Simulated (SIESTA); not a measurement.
**SrC2 under changes of volume**

One of the cells (19.089 Å³/atom); the others are scaled copies at fixed shape and fractional positions:

```
CELL_PARAMETERS angstrom
-2.05715 2.05715 3.38300
2.05715 -2.05715 3.38300
2.05715 2.05715 -3.38300
ATOMIC_POSITIONS crystal
Sr 0.00000 0.00000 0.00000
C 0.58800 0.58800 0.00000
C 0.41200 0.41200 0.00000
```

| Property | Result |
| --- | --- |
| Program | SIESTA 5.4.2 |
| Functional | PBEsol |
| Potentials or basis | PseudoDojo 0.4 standard (PBEsol files) |
| Basis | DZP (energy shift 0.003 Ry; two zetas on semicore shells; d shell added on Sr) |
| Grid cutoff | 500 Ry |
| Energy shift | 0.003 Ry |
| k mesh | 9 × 9 × 9 |
| Occupations | fermi-dirac, width 0.05 eV |
| Spin | no spin polarisation |

```csv
volume (Å³/atom),energy over the lowest point (meV/atom),pressure (GPa),gap on the mesh (eV),largest force (eV/Å)
17.943,140.03,16.6,1.77,13.976
18.325,103.68,14.0,1.80,12.852
18.707,73.17,11.6,1.84,11.791
19.089,48.02,9.5,1.87,10.784
19.470,?,?,?,?
19.852,11.82,5.8,1.92,8.929
20.234,0.00,4.2,1.94,8.073
```

Task: What does the run at 19.470 Å³/atom give?

Result: Energy over the lowest point 27.69 meV/atom; pressure 7.6 GPa; gap on the mesh 1.89 eV; largest force 9.832 eV/Å.

Worked out: A Birch-Murnaghan fit of order 3 (a polynomial in V^(-2/3)) to the other rows has no minimum within the range. It gives 27.73 meV/atom at 19.470 Å³/atom, against the run's 27.69, and -dE/dV = 7.6 GPa, against 7.6. A straight line through the other rows of the gap, of slope 1.43 eV per unit of ln V, gives 1.89 eV, against the run's 1.89.

Energies are extrapolated to zero smearing.

Caveats: an odd mesh through Γ misses points on the zone boundary, where band edges often lie; the basis of atomic orbitals isn't converged, which shifts pressures, moduli and gaps; forces of over 1 eV/Å show positions far from the minimum, so gaps and moduli don't describe the material at rest. Spin-orbit coupling on Sr is left out.

Timing: 7 timed runs behind this (PBEsol single point; inputs of 3 atoms) took 37 to 43 s of wall time each (median 39 s), on one thread of Arm Neoverse V1. Launch command of the longest: `siesta < SrC2.fdf > SrC2.out 2>&1`. The hosts were shared, so the times are rough.
